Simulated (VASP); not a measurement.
# Mg3Sb2 (P-3m1) in VASP: notebook

Aim: see how the results for Mg3Sb2 move with the level of theory and the settings. Levels: AM05, PBE, LDA. Tasks: relaxation of cell and atoms, single point.

Program: VASP 6.6.1. These are calculated values, not measurements. Logs are shortened: lines on timing, memory, paths and dates and some standing lists are left out, and cuts for length are marked.

**1. The structure**

Symmetry: P-3m1, No. 164, trigonal system. The conventional cell has a = 4.582 Å, b = 4.582 Å, c = 7.244 Å, α = 90.00°, β = 90.00°, γ = 120.00°. Sb (site symmetry 3m) has 7 Mg at 2.82 to 3.15 Å as nearest neighbours. Mg (site symmetry -3m) is surrounded by 6 Sb at 3.15 Å. Mg (site symmetry 3m) is surrounded by 4 Sb at 2.82 to 2.86 Å.

**2. Relaxation of cell and atoms, AM05**

File INCAR:

```
PREC = Accurate ; ENCUT = 600
EDIFF = 1E-6 ; ISMEAR = -1
SIGMA = 0.05 ; LREAL = False
LASPH = True ; NELM = 60
ALGO = Fast ; ISIF = 3
LWAVE = False ; LCHARG = False
GGA = AM ; IBRION = 2
NSW = 40 ; EDIFFG = -0.005
```

File KPOINTS:

```
Automatic mesh
0
Gamma
  7 7 4
```

File POSCAR:

```
Mg3Sb2
1.0
    4.5820000000      0.0000000000      0.0000000000
   -2.2910000000      3.9681284001      0.0000000000
    0.0000000000      0.0000000000      7.2440000000
Sb Mg
2 3
Direct
    0.6666666667      0.3333333333      0.7650000000
    0.3333333333      0.6666666667      0.2350000000
    0.0000000000      0.0000000000      0.0000000000
    0.6666666667      0.3333333333      0.3700000000
    0.3333333333      0.6666666667      0.6300000000
```

Potentials or basis: VASP PAW PBE potentials, release 64 (Sb, Mg).

On the command line:

```bash
$ cat potpaw_PBE.64/Sb/POTCAR potpaw_PBE.64/Mg/POTCAR > POTCAR
$ mpirun -np 1 vasp_std > vasp.out
```

OUTCAR:

```text
PREC = Accurate
   ENCUT = 600
   EDIFF = 1E-6
   ISMEAR = -1
   LREAL = False
   LASPH = True
   NELM = 60
   ISIF = 3
   GGA = AM
   IBRION = 2
   NSW = 40
   EDIFFG = -0.005

 ion  position               nearest neighbor table
   1  0.667  0.333  0.765-   5 2.82   5 2.82   5 2.82   4 2.86   3 3.15   3 3.15   3 3.15
   2  0.333  0.667  0.235-   4 2.82   4 2.82   4 2.82   5 2.86   3 3.15   3 3.15   3 3.15
   3  0.000  0.000  0.000-   1 3.15   2 3.15   2 3.15   1 3.15   1 3.15   2 3.15
   4  0.667  0.333  0.370-   2 2.82   2 2.82   2 2.82   1 2.86   5 3.25   5 3.25   5 3.25
   5  0.333  0.667  0.630-   1 2.82   1 2.82   1 2.82   2 2.86   4 3.25   4 3.25   4 3.25

  LATTYP: Found a hexagonal cell.
 ALAT       =     4.5820000000
 C/A-ratio  =     1.5809690092

  Lattice vectors:

 A1 = (   4.5820000000,   0.0000000000,   0.0000000000)
 A2 = (  -2.2910000000,   3.9681284001,   0.0000000000)
 A3 = (   0.0000000000,   0.0000000000,   7.2440000000)

Analysis of symmetry for initial positions (statically):
=====================================================================
 Subroutine PRICEL returns:
 Original cell was already a primitive cell.

 Routine SETGRP: Setting up the symmetry group for a
 hexagonal supercell.

 Subroutine GETGRP returns: Found 12 space group operations
 (whereof 12 operations were pure point group operations)
 out of a pool of 24 trial point group operations.

The static configuration has the point symmetry D_3d.

Analysis of symmetry for dynamics (positions and initial velocities):
=====================================================================
 Subroutine PRICEL returns:
 Original cell was already a primitive cell.

 Routine SETGRP: Setting up the symmetry group for a
 hexagonal supercell.

 Subroutine GETGRP returns: Found 12 space group operations
 (whereof 12 operations were pure point group operations)
 out of a pool of 24 trial point group operations.

The dynamic configuration has the point symmetry D_3d.

 Subroutine INISYM returns: Found 12 space group operations
 (whereof 12 operations are pure point group operations),
 and found     1 'primitive' translations

----------------------------------------------------------------------------------------

                                     Primitive cell

  volume of cell :     131.7101

  direct lattice vectors                    reciprocal lattice vectors
     4.582000000  0.000000000  0.000000000     0.218245308  0.126003987  0.000000000
[... 131 lines left out ...]

--------------------------------------- Ionic step        1  -------------------------------------------

 number of electron      16.0000000 magnetization

 Free energy of the ion-electron system (eV)
  ---------------------------------------------------
  ext. energy  EPLUGINS =         0.00000000
  ---------------------------------------------------
  free energy    TOTEN  =       -15.08224408 eV

  energy without entropy =      -15.08179162  energy(sigma->0) =      -15.08201785

------------------------ aborting loop because EDIFF is reached ----------------------------------------

  FORCE on cell =-STRESS in cart. coord.  units (eV):
  Direction    XX          YY          ZZ          XY          YZ          ZX
  --------------------------------------------------------------------------------------
  -------------------------------------------------------------------------------------
  Total       -0.3290853     -0.3290853      0.1349539     -0.0000000      0.0000000     -0.0000000
  in kB       -4.0031314     -4.0031314      1.6416353     -0.0000000      0.0000000     -0.0000000
  external PRESSURE =      -2.1215425 kB  Pullay stress =       0.0000000 kB
[... 98 lines left out ...]
  FREE ENERGIE OF THE ION-ELECTRON SYSTEM (eV)
  ---------------------------------------------------
  free  energy   TOTEN  =       -15.1193244732 eV

  energy  without entropy=      -15.1186506681  energy(sigma->0) =      -15.11898757

[... ionic steps 4 to 8 ...]

--------------------------------------- Ionic step        9  -------------------------------------------

 number of electron      16.0000000 magnetization

------------------------ aborting loop because EDIFF is reached ----------------------------------------
[... 73 lines left out ...]
--------------------------------------- Ionic step       11  -------------------------------------------

 number of electron      16.0000000 magnetization

 Free energy of the ion-electron system (eV)
  ---------------------------------------------------
  ext. energy  EPLUGINS =         0.00000000
  ---------------------------------------------------
  free energy    TOTEN  =       -15.12616073 eV

  energy without entropy =      -15.12488599  energy(sigma->0) =      -15.12552336

 E-fermi :   4.6196     XC(G=0):  -8.8857

 val. band max:        4.5889016890   @ k =   0.0000   0.0000   0.0000
 cond. band min:       4.7566118175   @ k =   0.0000   0.4286   0.2500
 fundamental gap:      0.1677101285
 Fermi energy:         4.6195762614

 k-point     1 :       0.0000    0.0000    0.0000
  band No.  band energies     occupation
      1      -5.8656      2.00000
      2      -4.5623      2.00000
      3      -0.4504      2.00000
      4       3.3979      2.00000
      5       3.3979      2.00000
      6       4.1272      1.99989
      7       4.1272      1.99989
      8       4.5889      1.29747
      9       5.6501      0.00000
     10       5.6910      0.00000
     11       7.5359      0.00000
     12       7.5359      0.00000
[... 331 lines left out ...]
 k-point    24 :       0.4286   -0.0000    0.5000
  band No.  band energies     occupation
      1      -4.6174      2.00000
      2      -4.5162      2.00000
      3      -0.3405      2.00000
      4      -0.0001      2.00000
      5       2.6408      2.00000
      6       2.7825      2.00000
      7       2.9201      2.00000
      8       2.9670      2.00000
      9       5.0312      0.00053
     10       5.8863      0.00000
     11       6.4010      0.00000
     12       6.8045      0.00000

 [... further k-points ...]

------------------------ aborting loop because EDIFF is reached ----------------------------------------

  FORCE on cell =-STRESS in cart. coord.  units (eV):
  Direction    XX          YY          ZZ          XY          YZ          ZX
  --------------------------------------------------------------------------------------
  -------------------------------------------------------------------------------------
  Total        0.0205756      0.0205756     -0.0067606      0.0000000      0.0000000     -0.0000000
  in kB        0.2547010      0.2547010     -0.0836877      0.0000000      0.0000000     -0.0000000
  external PRESSURE =       0.1419048 kB  Pullay stress =       0.0000000 kB
[... 20 lines left out ...]
  FREE ENERGIE OF THE ION-ELECTRON SYSTEM (eV)
  ---------------------------------------------------
  free  energy   TOTEN  =       -15.1261607336 eV

  energy  without entropy=      -15.1248859870  energy(sigma->0) =      -15.12552336

 reached required accuracy - stopping structural energy minimisation
```

OSZICAR:

```text
N       E                     dE             d eps       ncg     rms          rms(c)
DAV:   1     0.559393759056E+02    0.55939E+02   -0.57655E+03   672   0.114E+03
DAV:   2    -0.108714315605E+02   -0.66811E+02   -0.61672E+02   808   0.149E+02
DAV:   3    -0.156507479908E+02   -0.47793E+01   -0.45729E+01   892   0.403E+01
[... 73 lines left out ...]
DAV:   1    -0.151261620774E+02   -0.30350E-05   -0.51283E-05   764   0.429E-02    0.457E-03
RMM:   2    -0.151261611620E+02    0.91537E-06   -0.29110E-06   483   0.108E-02
  10 F= -.15126161E+02 E0= -.15125525E+02  d E =-.276659E-04
       N       E                     dE             d eps       ncg     rms          rms(c)
DAV:   1    -0.151261611327E+02    0.94470E-06   -0.12719E-05   776   0.233E-02    0.281E-03
RMM:   2    -0.151261607336E+02    0.39912E-06   -0.10664E-06   342   0.644E-03
  11 F= -.15126161E+02 E0= -.15125523E+02  d E =-.272374E-04
```

Run time: 7.1 min. Hardware: 1 thread of Intel Xeon Platinum 8375C at 2.90GHz (Ice Lake), shared host; peak memory 0.35 GiB.

What came out:

| Quantity | Value |
| --- | --- |
| Free energy | -15.1262 eV |
| Relaxed volume | 25.89 Å³/atom |
| Relaxed cell | a = 4.563 Å, b = 4.563 Å, c = 7.178 Å, α = 90.00°, β = 90.00°, γ = 120.00° |
| Space group after relaxing (to 0.05 Å) | P-3m1 (No. 164) |
| Energy gained by relaxing | 8.8 meV/atom |
| Ionic steps | 11 |
| Pressure after relaxing | 0.0 GPa |
| Largest force after relaxing | 0.003 eV/Å |
| Band gap on the k mesh | 0.17 eV, indirect (least direct gap 1.06 eV) |

Forces in eV/Å, atoms in the order of the input:
```
Sb   0.000  0.000 -0.003
Sb   0.000  0.000  0.003
Mg   0.000  0.000  0.000
Mg   0.000  0.000  0.003
Mg   0.000  0.000 -0.003
```

Step by step:
```tsv
step	energy change (eV)	largest force (eV/Å)	pressure (GPa)	volume (Å³)
1	0.0000	0.4855	-0.21	131.71
2	-0.0223	0.3295	-0.17	131.05
3	-0.0371	0.0558	0.02	129.75
4	-0.0372	0.0715	0.00	129.86
5	-0.0429	0.0213	-0.02	129.66
6	-0.0439	0.0133	-0.03	129.52
7	-0.0439	0.0116	-0.03	129.53
8	-0.0439	0.0098	-0.03	129.53
9	-0.0439	0.0023	0.02	129.39
10	-0.0439	0.0028	0.02	129.41
11	-0.0439	0.0032	0.01	129.43
```

Final structure:
```
Sb Mg
1.0
     4.56291    0.00000    0.00000
    -2.28146    3.95160    0.00000
     0.00000    0.00000    7.17822
Sb Mg
2 3
Direct
  0.66667 0.33333 0.77654
  0.33333 0.66667 0.22346
  0.00000 0.00000 0.00000
  0.66667 0.33333 0.36717
  0.33333 0.66667 0.63283
```

Caveat: the PAW data sets were made with another functional, which shifts forces and pressure a little; spin-orbit coupling is left out, which moves the levels of the heavy elements; an odd mesh through Γ misses points on the zone boundary, where band edges often lie.

**3. Single point, PBE**

File INCAR:

```
SYSTEM = Mg3Sb2
  ALGO = Normal
  EDIFF = 1E-7
  ENCUT = 520
  GGA = PE
  ISIF = 2
  ISMEAR = 0
  LASPH = .TRUE.
  LCHARG = .FALSE.
  LREAL = .FALSE.
  LWAVE = .FALSE.
  NBANDS = 16
  NELM = 60
  PREC = Accurate
  SIGMA = 0.011
```

File KPOINTS:

```
k-points
0
G
  7 7 4
  0 0 0
```

POSCAR is that of step 2.

Potentials or basis: VASP PAW PBE potentials, release 64 (Sb, Mg).

On the command line:

```bash
$ cat potpaw_PBE.64/Sb/POTCAR potpaw_PBE.64/Mg/POTCAR > POTCAR
$ mpirun -np 1 vasp_std > vasp.out
```

It took 48 s on 1 thread of AMD EPYC 7R13 (Zen 3), shared host; peak memory 0.23 GiB.

The run converged. Its results:

```
Free energy            : -14.6039 eV
Pressure               : 1.0 GPa
Largest force          : 0.497 eV/Å
Band gap on the k mesh : 0.34 eV, indirect (least direct gap 1.17 eV)
```

Forces on the atoms (eV/Å):
```
Sb   0.000  0.000  0.497
Sb   0.000  0.000 -0.497
Mg   0.000  0.000  0.000
Mg   0.000  0.000 -0.152
Mg   0.000  0.000  0.152
```

Stress tensor (GPa, compression positive):
```
0.72 0.00 0.00
0.00 0.72 0.00
0.00 0.00 1.43
```

Levels at points of the mesh, in eV from the valence-band top:
| k point | band 4 | band 5 | band 6 | band 7 | band 8 | band 9 | band 10 | band 11 | band 12 | band 13 |
| --- | --- | --- | --- | --- | --- | --- | --- | --- | --- | --- |
| (0.00, 0.00, 0.00) | -1.03 | -1.03 | -0.32 | -0.32 | 0.00 | 1.17 | 1.34 | 3.14 | 3.14 | 4.07 |
| (0.00, 0.00, 0.50) | -2.94 | -0.77 | -0.77 | -0.60 | -0.60 | 1.87 | 1.95 | 2.83 | 2.83 | 3.59 |

Caveat: spin-orbit coupling is left out, which moves the levels of the heavy elements; an odd mesh through Γ misses points on the zone boundary, where band edges often lie.

**4. Relaxation of cell and atoms, PBE**

File INCAR:

```
ALGO     = Normal         # electronic algorithm
EDIFF    = 1E-6           # SCF threshold, eV
EDIFFG   = -0.02          # ionic threshold
ENCUT    = 600            # plane-wave cutoff, eV
GGA      = PE             # functional
IBRION   = 2              # ionic algorithm
ISIF     = 3              # what is computed and relaxed
ISMEAR   = -1             # smearing method
LASPH    = True           # aspherical terms in the spheres
LCHARG   = False          # write CHGCAR
LREAL    = False          # projectors in reciprocal space
LWAVE    = False          # write WAVECAR
NELM     = 100            # most SCF steps
NSW      = 60             # ionic steps
PREC     = Accurate       # precision mode
SIGMA    = 0.05           # smearing width, eV
```

File KPOINTS:

```
k-points
0
Gamma
  7 7 4
```

POSCAR is that of step 3.

On the command line:

```bash
$ cat potpaw_PBE.64/Sb/POTCAR potpaw_PBE.64/Mg/POTCAR > POTCAR
$ mpirun -np 1 vasp_std > vasp.out
```

Wall time 2.9 min (1 thread of AMD EPYC 7R13 (Zen 3), shared host); peak memory 0.31 GiB.

The run converged. Its results:

```
Free energy                            : -14.6439 eV
Relaxed volume                         : 26.63 Å³/atom
Relaxed cell                           : a = 4.595 Å, b = 4.595 Å, c = 7.281 Å, α = 90.00°, β = 90.00°, γ = 120.00°
Space group after relaxing (to 0.05 Å) : P-3m1 (No. 164)
Energy gained by relaxing              : 7.9 meV/atom
Ionic steps                            : 6
Pressure after relaxing                : 0.0 GPa
Largest force after relaxing           : 0.009 eV/Å
Band gap on the k mesh                 : 0.20 eV, indirect (least direct gap 1.01 eV)
```

Forces on the atoms (eV/Å):
```
Sb   0.000  0.000  0.008
Sb   0.000  0.000 -0.008
Mg   0.000  0.000  0.000
Mg   0.000  0.000  0.009
Mg   0.000  0.000 -0.009
```

Stress tensor (GPa, compression positive):
```
 0.05  0.00  0.00
 0.00  0.05  0.00
 0.00  0.00 -0.12
```

The path:
| step | energy change (eV) | largest force (eV/Å) | pressure (GPa) | volume (Å³) |
| --- | --- | --- | --- | --- |
| 1 | 0.0000 | 0.4974 | 0.95 | 131.71 |
| 2 | -0.0266 | 0.2449 | -0.25 | 134.72 |
| 3 | -0.0275 | 0.1931 | -0.50 | 135.42 |
| 4 | -0.0349 | 0.1240 | -0.24 | 134.32 |
| 5 | -0.0384 | 0.0357 | 0.10 | 132.95 |
| 6 | -0.0396 | 0.0087 | 0.00 | 133.13 |

Final structure:
```
Sb Mg
1.0
     4.59485    0.00000    0.00000
    -2.29742    3.97925    0.00000
     0.00000    0.00000    7.28129
Sb Mg
2 3
Direct
  0.66667 0.33333 0.77435
  0.33333 0.66667 0.22565
  0.00000 0.00000 0.00000
  0.66667 0.33333 0.36769
  0.33333 0.66667 0.63231
```

Levels at points of the mesh, in eV from the valence-band top:
```csv
k point,band 4,band 5,band 6,band 7,band 8,band 9,band 10,band 11,band 12
"(0.00, 0.00, 0.00)",-1.07,-1.07,-0.38,-0.38,0.00,1.01,1.19,3.04,3.04
"(0.00, 0.00, 0.50)",-2.98,-0.76,-0.76,-0.71,-0.71,1.75,1.80,2.70,2.70
```

Caveat: spin-orbit coupling is left out, which moves the levels of the heavy elements; an odd mesh through Γ misses points on the zone boundary, where band edges often lie. Expect the measured gap to be larger: semilocal functionals such as PBE lack the derivative discontinuity.

**5. Relaxation of cell and atoms, LDA**

File INCAR:

```
SYSTEM = Mg3Sb2
ALGO = Fast
EDIFF = 1E-6
EDIFFG = -0.01
ENCUT = 600
IBRION = 2
ISIF = 3
ISMEAR = -1
LASPH = .TRUE.
LCHARG = .FALSE.
LREAL = .FALSE.
LWAVE = .FALSE.
NELM = 80
NSW = 60
PREC = Accurate
SIGMA = 0.05
```

File KPOINTS:

```
k-points
0
G
  7 7 4
  0 0 0
```

POSCAR is that of step 4.

Potentials or basis: VASP PAW LDA potentials, release 64 (Sb, Mg).

On the command line:

```bash
$ cat potpaw_LDA.64/Sb/POTCAR potpaw_LDA.64/Mg/POTCAR > POTCAR
$ mpirun -np 1 vasp_std > vasp.out
```

It took 4.2 min on 1 thread of AMD EPYC 7R13 (Zen 3), shared host; peak memory 0.24 GiB.

The run converged. Its results:

| Property | Result |
| --- | --- |
| Free energy | -17.0910 eV |
| Relaxed volume | 24.96 Å³/atom |
| Relaxed cell | a = 4.502 Å, b = 4.502 Å, c = 7.108 Å, α = 90.00°, β = 90.00°, γ = 120.00° |
| Space group after relaxing (to 0.05 Å) | P-3m1 (No. 164) |
| Energy gained by relaxing | 15.8 meV/atom |
| Ionic steps | 7 |
| Pressure after relaxing | -0.1 GPa |
| Band gap on the k mesh | 0.18 eV, indirect (least direct gap 1.20 eV) |

The path:
| step | energy change (eV) | largest force (eV/Å) | pressure (GPa) | volume (Å³) |
| --- | --- | --- | --- | --- |
| 1 | 0.0000 | 0.3724 | -1.99 | 131.71 |
| 2 | -0.0552 | 0.3863 | 0.07 | 125.56 |
| 3 | -0.0560 | 0.3880 | 0.39 | 124.73 |
| 4 | -0.0703 | 0.2254 | 0.21 | 124.75 |
| 5 | -0.0774 | 0.0389 | 0.00 | 124.76 |
| 6 | -0.0791 | 0.0122 | -0.04 | 124.78 |
| 7 | -0.0792 | 0.0019 | -0.05 | 124.78 |

Final structure:
```yaml
crystal:
  lattice:
    - [4.50236, 0.00000, 0.00000]
    - [-2.25118, 3.89916, 0.00000]
    - [0.00000, 0.00000, 7.10784]
  atoms:
    - { symbol: Sb, position: [0.66667, 0.33333, 0.77600] }
    - { symbol: Sb, position: [0.33333, 0.66667, 0.22400] }
    - { symbol: Mg, position: [0.00000, 0.00000, 0.00000] }
    - { symbol: Mg, position: [0.66667, 0.33333, 0.36760] }
    - { symbol: Mg, position: [0.33333, 0.66667, 0.63240] }
```

Levels at points of the mesh, in eV from the valence-band top:
```tsv
k point	band 6	band 7	band 8	band 9	band 10	band 11
(0.00, 0.00, 0.00)	-0.45	-0.45	0.00	1.20	1.21	3.02
(0.00, 0.00, 0.50)	-0.84	-0.82	-0.82	1.75	1.91	2.66
```

Caveat: spin-orbit coupling is left out, which moves the levels of the heavy elements; an odd mesh through Γ misses points on the zone boundary, where band edges often lie.

**6. Overview**

| task | level | potentials or basis | cell | cutoff (eV) | smearing | gap on the mesh (eV) | pressure (GPa) | relaxed volume (Å³/atom) | largest force (eV/Å) |
| --- | --- | --- | --- | --- | --- | --- | --- | --- | --- |
| relaxation of cell and atoms | AM05 | VASP PAW PBE potentials, release 64 (Sb, Mg) | relaxed | 600 | fermi-dirac 0.05 eV | 0.17 | 0.0 | 25.89 | - |
| single point | PBE | VASP PAW PBE potentials, release 64 (Sb, Mg) | as given | 520 | gaussian 0.011 eV | 0.34 | 1.0 | - | 0.50 |
| relaxation of cell and atoms | PBE | VASP PAW PBE potentials, release 64 (Sb, Mg) | relaxed | 600 | fermi-dirac 0.05 eV | 0.20 | 0.0 | 26.63 | 0.01 |
| relaxation of cell and atoms | LDA | VASP PAW LDA potentials, release 64 (Sb, Mg) | relaxed | 600 | fermi-dirac 0.05 eV | 0.18 | -0.1 | 24.96 | - |

Alike in all rows: no spin polarisation; k mesh 7 × 7 × 4.

Caveats: spin-orbit coupling is left out, which moves the levels of the heavy elements; an odd mesh through Γ misses points on the zone boundary, where band edges often lie; the PAW data sets were made with another functional, which shifts forces and pressure a little (some runs).

Absolute energies hang on the potentials; compare differences alone.
